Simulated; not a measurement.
# La2InNi2: further runs on the relaxed cell

One table from this session's results is given with a row withheld; the runs are named, their logs left out.

Method: DFT PBE, scalar-relativistic, plane waves, PAW.

### Starting point

It takes space group P4/mbm (No. 127, tetragonal). The conventional cell has a = 7.674 Å, b = 7.674 Å, c = 3.882 Å, α = 90.00°, β = 90.00°, γ = 90.00°. Around La (site symmetry m2m) lie 6 Ni at 2.95 to 3.01 Å. In (site symmetry 4/m) is surrounded by 4 Ni at 3.07 Å and 8 La at 3.43 Å. Ni (site symmetry m2m) is surrounded by 1 Ni at 2.57 Å and 6 La at 2.95 to 3.01 Å.

Structure file:

```xyz
10
Lattice="7.6740 0.0000 0.0000 0.0000 7.6740 0.0000 0.0000 0.0000 3.8815" Properties=species:S:1:pos:R:3 pbc="T T T"
La    1.3541    5.1911    1.9408
La    6.3199    2.4829    1.9408
La    2.4829    1.3541    1.9408
La    5.1911    6.3199    1.9408
In    3.8370    3.8370    0.0000
In    0.0000    0.0000    0.0000
Ni    4.7463    0.9093    0.0000
Ni    2.9277    6.7647    0.0000
Ni    6.7647    4.7463    0.0000
Ni    0.9093    2.9277    0.0000
```

It goes back to an entry of the Materials Project.

This cell was relaxed beforehand with the same method: volume 22.86 Å³/atom, gap on the mesh none (metal).

The first run:

Contents of input.yaml:

```yaml
crystal:
  lattice:
    - [7.6740366375, 0.0, 0.0]
    - [0.0, 7.6740366375, 0.0]
    - [0.0, 0.0, 3.8815262619]
  atoms:
    - { symbol: La, position: [0.176451137, 0.676451137, 0.5] }
    - { symbol: La, position: [0.823548863, 0.323548863, 0.5] }
    - { symbol: La, position: [0.323548863, 0.176451137, 0.5] }
    - { symbol: La, position: [0.676451137, 0.823548863, 0.5] }
    - { symbol: In, position: [0.5, 0.5, 0.0] }
    - { symbol: In, position: [0.0, 0.0, 0.0] }
    - { symbol: Ni, position: [0.6184934985, 0.1184934985, 0.0] }
    - { symbol: Ni, position: [0.3815065015, 0.8815065015, 0.0] }
    - { symbol: Ni, position: [0.8815065015, 0.6184934985, 0.0] }
    - { symbol: Ni, position: [0.1184934985, 0.3815065015, 0.0] }
basis:
  ecutwfc: 420
kpoints:
  mp_grid: { grid: [6, 6, 10] }
hamiltonian:
  xc: pbesol
scf:
  occupations: { method: gaussian, width: 0.1 }
output:
  forces: true
  stress: true
  eigenvalues: true
relax:
  adjacent_minimum: "off"
  f_tol: 0.005
  max_steps: 50
  cell: { stress_tol: 0.05 }
```

Launch:

```sh
> dft run input.yaml --threads 4 --pin off --max-ram 10240MiB --backend cpu --events-out ev --progress --plain --runs-dir out
```

Among the steps run: The cell under PBEsol; The cell under PBE+D3(BJ); The cell under LDA; The cell under r2SCAN.

One table of the session follows, with a row left open; its other results are not shown here.

It belongs to the step «One structure, several functionals». 

| functional | a (Å) | b (Å) | c (Å) | volume (Å³/atom) |
| --- | --- | --- | --- | --- |
| PBE | 7.674 | 7.674 | 3.882 | 22.86 |
| PBEsol | 7.512 | 7.512 | 3.821 | 21.56 |
| PBE+D3(BJ) | ? | ? | ? | ? |
| LDA | 7.419 | 7.419 | 3.783 | 20.82 |
| r2SCAN | 7.631 | 7.631 | 3.872 | 22.55 |

Estimate the missing values for PBE+D3(BJ).

**Answer.** a (Å): 7.560; b (Å): 7.560; c (Å): 3.824; volume (Å³/atom): 21.86. In the column «a (Å)» it lies between PBEsol (7.512) and r2SCAN (7.631).

Spin polarisation is off in the runs that give these values; a magnetic solution could lie lower.

Wall time of the runs with 10 atoms in the input, where recorded: PBE cell relaxation, 61 s; PBE+D3(BJ) cell relaxation, 2.3 min; PBEsol cell relaxation, 2.6 min; LDA cell relaxation, 2.8 min; r2SCAN cell relaxation, 4.4 min. They ran on 4 threads of AMD EPYC 9B45 (Zen 5) or Arm Neoverse V2. The times give a sense of scale, and aren't a controlled comparison. The hosts were shared with other jobs. The program was a development build.
